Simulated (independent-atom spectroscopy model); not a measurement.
Microprobe k-ratios of SnBi₂Te₄

Material: SnBi₂Te₄, density 7.048 g/cm³ (from a DFT-relaxed cell). Simulated microprobe data: single-scattering Monte Carlo (8000 tracks, Dirac elastic cross sections, Joy-Luo stopping), k-ratios against notional pure-element standards, absorption on the way out, no fluorescence or Coster-Kronig feeding. H to Be give no line.

Beam 10 keV at normal incidence, take-off angle 40°.

```
 line  mass share (%)  k-ratio  k / mass fraction  escaping fraction  mean depth (nm)
Sn Lα            11.3    0.115               1.01               0.89              110
Bi Mα            39.9    0.369               0.92               0.87              130
Te Lα            48.7    0.481               0.99               0.91              110
```

Run: 0.41 s of CPU time on 1 thread of Intel(R) Xeon(R) Processor @ 2.60GHz (shared host), peak memory 0.87 GiB. The time includes the standards where they had not yet been cached.
